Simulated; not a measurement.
Crystal: Mo2SeS3.

```xyz
6
Lattice="3.2173 0.0000 0.0000 -1.6086 2.7862 0.0000 0.0000 0.0000 13.0916" Properties=species:S:1:pos:R:3 pbc="T T T"
Mo    0.0000    0.0000    3.3610
Mo    0.0000    1.8575    9.7888
Se    0.0000    1.8575    1.6583
S     0.0000    1.8575    4.8900
S     0.0000    0.0000    8.2466
S     0.0000    0.0000   11.3300
```

The cell comes from a database or a generator and needn't be the stable form of this composition.

- Program: an electronic-structure code
- Task: single point
- Functional: PBE
- Potentials or basis: built-in PAW
- Cutoff: 420 eV (not typed: the program's choice for these potentials)
- k mesh: 10 × 10 × 2
- Occupations: fermi-dirac, width 0.05 eV
- Spin: no spin polarisation

On this cell: pressure 1.3 GPa; largest force 0.201 eV/Å; band gap on the k mesh 0.94 eV, indirect (least direct gap 1.41 eV).

The same run follows on a disturbed copy (atoms moved at random, drawn with an rms of 0.05 Å):

```xyz
6
Lattice="3.2173 0.0000 0.0000 -1.6086 2.7862 0.0000 0.0000 0.0000 13.0916" Properties=species:S:1:pos:R:3 pbc="T T T"
Mo    0.0445    0.0322    3.3758
Mo   -0.0264    1.8093    9.8349
Se    0.0185    1.8966    1.6575
S    -0.0278    1.8618    4.9012
S    -0.0348    0.0059    8.2312
S     0.0142   -0.0087   11.3425
```

Q: What changes?

A: The energy moves by +15.2 meV/atom; pressure 0.7 GPa; largest force 1.649 eV/Å; band gap on the k mesh 0.98 eV, indirect (least direct gap 1.41 eV).

Forces in eV/Å, atoms in the order of the input:
```
Mo  -0.935 -0.207 -0.247
Mo   0.348  0.869 -1.357
Se   0.249 -0.041  0.016
S    0.682  0.243  0.234
S    0.042 -0.459  0.711
S   -0.386 -0.404  0.643
```

Stress tensor (GPa, compression positive):
```
 0.03 -0.68 -0.05
-0.68  0.95  0.75
-0.05  0.75  1.20
```

Caveats: this functional lacks dispersion, which binds the layers, so the pressure and a relaxed spacing across them are unreliable (some runs).

A k mesh can miss the band edges.

Run times: of two timed runs behind this (PBE single point; inputs of 6 atoms), the shorter took 4.7 s of wall time and the longer 20 s, on 2 threads of Intel Xeon at 2.8 GHz (Skylake/Cascade Lake). Launch command: `dft run input.yaml --threads 2 --pin off --max-ram 5120MiB --backend cpu --events-out ev --progress --plain --runs-dir out`. The hosts were shared, and the program was a development build.
